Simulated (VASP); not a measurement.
# GaAs (P6_3mc) in VASP: further runs

One crystal, GaAs, is run at these levels: PBE, PBEsol; tasks: relaxation of cell and atoms.

All numbers are computed with VASP 6.6.1; they aren't measurements. Logs are shortened: lines on timing, memory, paths and dates and some standing lists are left out, and cuts for length are marked.

### Step 1. Starting point

It takes space group P6_3mc (No. 186, hexagonal). Conventional cell: a = 3.994 Å, b = 3.994 Å, c = 6.586 Å, α = 90.00°, β = 90.00°, γ = 120.00°. Ga (site symmetry 3m) is surrounded by 4 As at 2.45 to 2.46 Å. As (site symmetry 3m) is surrounded by 4 Ga at 2.45 to 2.46 Å.

Measurements of this composition are mostly on another form, of space group No. 216.

### Step 2. Relaxation of cell and atoms, PBE

INCAR

```
SYSTEM = GaAs
  PREC = Accurate
  ENCUT = 600
  EDIFF = 1E-6
  ISMEAR = 0
  SIGMA = 0.03
  LREAL = .False.
  LASPH = .True.
  NELM = 80
  ALGO = Normal
  ISIF = 3
  LWAVE = .False.
  LCHARG = .False.
  GGA = PE
  IBRION = 2
  NSW = 90
  EDIFFG = -0.01
  KPAR = 2
```

KPOINTS

```
Automatic mesh
0
Gamma
  12 12 5
  0 0 0
```

POSCAR

```
GaAs
1.0
    3.9935904432      0.0000000000      0.0000000000
   -1.9967952216      3.4585507761      0.0000000000
    0.0000000000      0.0000000000      6.5861091900
Ga As
2 2
Direct
    0.3333333300      0.6666666700      0.9999841000
    0.6666666700      0.3333333300      0.4999841000
    0.3333333300      0.6666666700      0.3740159000
    0.6666666700      0.3333333300      0.8740159000
```

Potentials or basis: VASP PAW PBE potentials, release 64 (Ga_d, As).

Command:

```sh
> cat potpaw_PBE.64/Ga_d/POTCAR potpaw_PBE.64/As/POTCAR > POTCAR
> mpirun -np 2 vasp_std > vasp.out
```

OUTCAR:

```text
SYSTEM = GaAs
   PREC = Accurate
   ENCUT = 600
   EDIFF = 1E-6
   ISMEAR = 0
   LREAL = .False.
   LASPH = .True.
   NELM = 80
   ISIF = 3
   GGA = PE
   IBRION = 2
   NSW = 90
   EDIFFG = -0.01

 ion  position               nearest neighbor table
   1  0.333  0.667  1.000-   4 2.45   4 2.45   4 2.45   3 2.46
   2  0.667  0.333  0.500-   3 2.45   3 2.45   3 2.45   4 2.46
   3  0.333  0.667  0.374-   2 2.45   2 2.45   2 2.45   1 2.46
   4  0.667  0.333  0.874-   1 2.45   1 2.45   1 2.45   2 2.46

  LATTYP: Found a hexagonal cell.
 ALAT       =     3.9935904432
 C/A-ratio  =     1.6491699096

  Lattice vectors:

 A1 = (   3.9935904432,   0.0000000000,   0.0000000000)
 A2 = (  -1.9967952216,   3.4585507761,   0.0000000000)
 A3 = (   0.0000000000,   0.0000000000,   6.5861091900)

Analysis of symmetry for initial positions (statically):
=====================================================================
 Subroutine PRICEL returns:
 Original cell was already a primitive cell.

 Routine SETGRP: Setting up the symmetry group for a
 hexagonal supercell.

 Subroutine GETGRP returns: Found 12 space group operations
 (whereof  6 operations were pure point group operations)
 out of a pool of 24 trial point group operations.

The static configuration has the point symmetry C_3v.
 The point group associated with its full space group is C_6v.

Analysis of symmetry for dynamics (positions and initial velocities):
=====================================================================
 Subroutine PRICEL returns:
 Original cell was already a primitive cell.

 Routine SETGRP: Setting up the symmetry group for a
 hexagonal supercell.

 Subroutine GETGRP returns: Found 12 space group operations
 (whereof  6 operations were pure point group operations)
 out of a pool of 24 trial point group operations.

The dynamic configuration has the point symmetry C_3v.
 The point group associated with its full space group is C_6v.

 Subroutine INISYM returns: Found 12 space group operations
 (whereof  6 operations are pure point group operations),
 and found     1 'primitive' translations

----------------------------------------------------------------------------------------

                                     Primitive cell

  volume of cell :      90.9676

  direct lattice vectors                    reciprocal lattice vectors
     3.993590443  0.000000000  0.000000000     0.250401240  0.144569223  0.000000000
    -1.996795222  3.458550776  0.000000000     0.000000000  0.289138447  0.000000000
     0.000000000  0.000000000  6.586109190     0.000000000  0.000000000  0.151834713

  length of vectors
     3.993590443  3.993590443  6.586109190     0.289138447  0.289138447  0.151834713

  position of ions in fractional coordinates (direct lattice)
     0.333333330  0.666666670  0.999984100
     0.666666670  0.333333330  0.499984100
     0.333333330  0.666666670  0.374015900
     0.666666670  0.333333330  0.874015900

  ion indices of the primitive-cell ions
   primitive index   ion index
                 1           1
                 2           2
                 3           3
                 4           4

----------------------------------------------------------------------------------------

 KPOINTS: Automatic mesh

Automatic generation of k-mesh.
 Grid dimensions read from file:
 generate k-points for:   12   12    5

 Generating k-lattice:

  Cartesian coordinates                     Fractional coordinates (reciprocal lattice)
     0.020866770  0.012047435  0.000000000     0.083333333 -0.000000000  0.000000000
     0.000000000  0.024094871  0.000000000     0.000000000  0.083333333  0.000000000
     0.000000000  0.000000000  0.030366943     0.000000000  0.000000000  0.200000000

  Length of vectors
     0.024094871  0.024094871  0.030366943

  Shift w.r.t. Gamma in fractional coordinates (k-lattice)
     0.000000000  0.000000000  0.000000000

 Subroutine IBZKPT returns following result:
 ===========================================

 Found     57 irreducible k-points:

 Following reciprocal coordinates:
            Coordinates               Weight
  0.000000  0.000000  0.000000      1.000000
  0.083333 -0.000000  0.000000      6.000000
  0.166667  0.000000  0.000000      6.000000
  0.250000  0.000000  0.000000      6.000000
  0.333333  0.000000  0.000000      6.000000
  0.416667  0.000000  0.000000      6.000000
[... 16 lines left out ...]
  0.250000  0.000000  0.200000     12.000000
  0.333333  0.000000  0.200000     12.000000
 [... further k-points ...]
   k-points           NKPTS =     57   k-points in BZ     NKDIM =     57   number of bands    NBANDS=     22
   number of dos      NEDOS =    301   number of ions     NIONS =      4
   total plane-waves  NPLWV =  55296
   dimension x,y,z NGX =    32 NGY =   32 NGZ =   54
   dimension x,y,z NGXF=    64 NGYF=   64 NGZF=  108
   ions per type =               2   2
   NGX,Y,Z   is equivalent  to a cutoff of  13.32, 13.32, 13.63 a.u.
   NGXF,Y,Z  is equivalent  to a cutoff of  26.64, 26.64, 27.26 a.u.
 SYSTEM =  GaAs
   PREC   = accura    normal or accurate (medium, high low for compatibility)
   ISTART =      0    job   : 0-new  1-cont  2-samecut
   ICHARG =      2    charge: 1-file 2-atom 10-const
   ISPIN  =      1    spin polarized calculation?
   LNONCOLLINEAR =      F non collinear calculations
   LSORBIT =      F    spin-orbit coupling
   LASPH  =      T    aspherical Exc in radial PAW
   ENCUT  =  600.0 eV  44.10 Ry    6.64 a.u.   7.98  7.98 13.15*2*pi/ulx,y,z
   NELM   =     80;   NELMIN=  2; NELMDL= -5     # of ELM steps
   EDIFF  = 0.1E-05   stopping-criterion for ELM
   LREAL  =      F    real-space projection
   EDIFFG = -.1E-01   stopping-criterion for IOM
   NSW    =     90    number of steps for IOM
   IBRION =      2    ionic relax: 0-MD 1-quasi-New 2-CG
   NFREE  =      1    steps in history (QN), initial steepest desc. (CG)
   ISIF   =      3    stress and relaxation
   ISYM   =      2    0-nonsym 1-usesym 2-fastsym
   POTIM  = 0.5000    time-step for ionic-motion
   TEBEG  =    0.0;   TEEND  =   0.0 temperature during run
   PSTRESS=    0.0 pullay stress
   NELECT =      36.0000    total number of electrons
   NUPDOWN=      -1.0000    fix difference up-down
   EMIN   =  10.00;   EMAX   =-10.00  energy-range for DOS
   EFERMI =   0.00;   METHOD = LEGACY
   ISMEAR =     0;   SIGMA  =   0.03  broadening in eV -4-tet -1-fermi 0-gaus
   EFERMI_NEDOS =   21; number of points for ismear=-14 and -15
   IALGO  =     38    algorithm
   IMIX   =      4    mixing-type and parameters
     AMIX     =   0.40;   BMIX     =  1.00
     AMIX_MAG =   1.60;   BMIX_MAG =  1.00
  volume/ion in A,a.u.               =      22.74       153.47
  Fermi-wavevector in a.u.,A,eV,Ry     =   1.201933  2.271323 19.655549  1.444642
  Thomas-Fermi vector in A             =   2.337728
   LORBIT       =      0    0 simple, 1 ext, 2 COOP (PROOUT), +10 PAW based schemes
   GGA     = PE    functional components
   LHFCALC =     F    Hartree Fock is set to
   AEXX    =    0.0000 exact exchange contribution
   IVDW    =     0    specifies the selected vdW correction
   LEPSILON=     F    determine dielectric tensor
   LRPA    =     F    only Hartree local field effects (RPA)
 conjugate gradient relaxation of ions
 non-spin polarized calculation
 Gauss-broadening in eV      SIGMA  =   0.03
  energy-cutoff  :      600.00
  volume of cell :       90.97
 maximum number of plane-waves:      3060
 NGX is ok and might be reduce to    32
   NGX = 15   NGY = 15   NGZ = 27

--------------------------------------- Ionic step        1  -------------------------------------------

 number of electron      35.9999993 magnetization

 Free energy of the ion-electron system (eV)
  ---------------------------------------------------
  ext. energy  EPLUGINS =         0.00000000
  ---------------------------------------------------
  free energy    TOTEN  =       -16.46840041 eV

  energy without entropy =      -16.46840041  energy(sigma->0) =      -16.46840041

------------------------ aborting loop because EDIFF is reached ----------------------------------------

  FORCE on cell =-STRESS in cart. coord.  units (eV):
  Direction    XX          YY          ZZ          XY          YZ          ZX
  --------------------------------------------------------------------------------------
  -------------------------------------------------------------------------------------
  Total        1.6589695      1.6589695      1.6311566      0.0000000     -0.0000000      0.0000000
  in kB       29.2188003     29.2188003     28.7289423      0.0000000     -0.0000000      0.0000000
  external PRESSURE =      29.0555143 kB  Pullay stress =       0.0000000 kB
[... 137 lines left out ...]
  energy  without entropy=      -16.5040775875  energy(sigma->0) =      -16.50407762

--------------------------------------- Ionic step        5  -------------------------------------------

 number of electron      35.9999996 magnetization

 Free energy of the ion-electron system (eV)
  ---------------------------------------------------
  ext. energy  EPLUGINS =         0.00000000
  ---------------------------------------------------
  free energy    TOTEN  =       -16.50409155 eV

  energy without entropy =      -16.50409150  energy(sigma->0) =      -16.50409153

 E-fermi :   3.6490     XC(G=0):  -9.3604

 val. band max:        3.5673731264   @ k =   0.0000   0.0000   0.0000
 cond. band min:       3.7268985016   @ k =   0.0000   0.0000   0.0000
 fundamental gap:      0.1595253752
 Fermi energy:         3.6489750211

 k-point     1 :       0.0000    0.0000    0.0000
  band No.  band energies     occupation
      1     -11.3182      2.00000
      2     -11.2543      2.00000
      3     -11.2518      2.00000
      4     -11.2518      2.00000
      5     -11.2412      2.00000
      6     -11.2412      2.00000
[... 574 lines left out ...]
      6     -11.2242      2.00000
[... 14 lines left out ...]
     21       7.1681      0.00000
     22       8.4643      0.00000

 [... further k-points ...]

------------------------ aborting loop because EDIFF is reached ----------------------------------------

  FORCE on cell =-STRESS in cart. coord.  units (eV):
  Direction    XX          YY          ZZ          XY          YZ          ZX
  --------------------------------------------------------------------------------------
  -------------------------------------------------------------------------------------
  Total        0.0282279      0.0282279      0.0113480      0.0000000     -0.0000000      0.0000000
  in kB        0.4762086      0.4762086      0.1914427      0.0000000     -0.0000000      0.0000000
  external PRESSURE =       0.3812866 kB  Pullay stress =       0.0000000 kB
[... 19 lines left out ...]
  FREE ENERGIE OF THE ION-ELECTRON SYSTEM (eV)
  ---------------------------------------------------
  free  energy   TOTEN  =       -16.5040915540 eV

  energy  without entropy=      -16.5040914976  energy(sigma->0) =      -16.50409153

 reached required accuracy - stopping structural energy minimisation
```

It took 3.9 min on 2 MPI ranks of Intel Xeon Platinum 8488C (Sapphire Rapids), shared host; peak memory 0.31 GiB.

Results:

| Property | Result |
| --- | --- |
| Free energy | -16.5041 eV |
| Relaxed volume | 23.74 Å³/atom |
| Relaxed cell | a = 4.052 Å, b = 4.052 Å, c = 6.681 Å, α = 90.00°, β = 90.00°, γ = 120.00° |
| Space group after relaxing (to 0.05 Å) | P6_3mc (No. 186) |
| Energy gained by relaxing | 8.9 meV/atom |
| Ionic steps | 5 |
| Pressure after relaxing | 0.0 GPa |
| Band gap on the k mesh | 0.16 eV, direct |

The path:
```tsv
step	energy change (eV)	largest force (eV/Å)	pressure (GPa)	volume (Å³)
1	0.0000	0.0135	2.91	90.97
2	-0.0315	0.0185	-0.88	96.51
3	-0.0357	0.0102	-0.02	95.04
4	-0.0357	0.0100	0.10	94.96
5	-0.0357	0.0014	0.04	94.97
```

Final structure:
```
Ga As
1.0
     4.05151    0.00000    0.00000
    -2.02576    3.50871    0.00000
     0.00000    0.00000    6.68079
Ga As
2 2
Direct
  0.33333 0.66667 0.99999
  0.66667 0.33333 0.49999
  0.33333 0.66667 0.37401
  0.66667 0.33333 0.87401
```

Levels at points of the mesh, in eV from the valence-band top:
| k point | band 15 | band 16 | band 17 | band 18 | band 19 | band 20 | band 21 | band 22 |
| --- | --- | --- | --- | --- | --- | --- | --- | --- |
| (0.00, 0.00, 0.00) | -1.18 | -0.18 | 0.00 | 0.00 | 0.16 | 0.61 | 3.48 | 3.48 |
| (0.50, 0.00, 0.00) | -3.89 | -2.57 | -2.27 | -1.15 | 1.36 | 2.16 | 3.78 | 4.54 |

(Part 1 of 2 ends here.)
